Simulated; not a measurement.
# ZnPd₃: what symmetry allows forces and stress to be

```
CELL_PARAMETERS angstrom
3.87690 0.00000 0.00000
0.00000 3.87690 0.00000
0.00000 0.00000 3.87690
ATOMIC_POSITIONS crystal
Zn 0.02321 0.00000 0.00000
Pd 0.00000 0.50000 0.50000
Pd 0.50000 0.00000 0.50000
Pd 0.50000 0.50000 0.00000
```

Computed with an electronic-structure code, DFT PBE, scalar-relativistic, plane waves, PAW.

Settings: cutoff 420 eV, Γ-centred mesh 10×10×10 on the computed 4-atom cell, Gaussian smearing of 0.10 eV; no spin polarisation.

This distorted cell has space group P4mm, with 8 operations.

Without a calculation: in which directions can each atom feel a force?

A force must be left unchanged by every operation that keeps its atom in place, so it lies in the space that those operations leave fixed. Atoms that the group maps onto each other feel forces of one size.
```
atom site symmetry operations at the site equivalent to atom allowed force (Cartesian)
 Zn1            4mm                       8                   1   along (1.00, 0.00, 0.00)
 Pd2            4mm                       8                   2   along (1.00, 0.00, 0.00)
 Pd3           2mm.                       4                   3   along (1.00, 0.00, 0.00)
 Pd4           2mm.                       4                   3   along (1.00, 0.00, 0.00)
```

That leaves 3 independent force components of 12, tied by 1 condition that the forces sum to zero, so 2 remain. A relaxation in this cell that keeps the symmetry moves the atoms in these directions alone.

And the stress tensor?

It must be invariant under the point group, which leaves 2 independent components: yz, xz, xy vanish; yy = zz.

Do the computed values obey this?

Yes. Forces (eV/Å):
```
Zn1 -0.430  0.000  0.000
Pd2 -0.041  0.000  0.000
Pd3  0.235  0.000  0.000
Pd4  0.235  0.000  0.000
```

Stress (GPa, compression positive, xx yy zz yz xz xy): 4.67 4.62 4.62 0.00 0.00 0.00. The program imposes the same operations on density, forces and stress, so this confirms the analysis and is no independent test of the calculation.

The PBE single point behind this (4 atoms in its input) needed 42 s (wall time) on one thread (processor not recorded). The program was a development build.
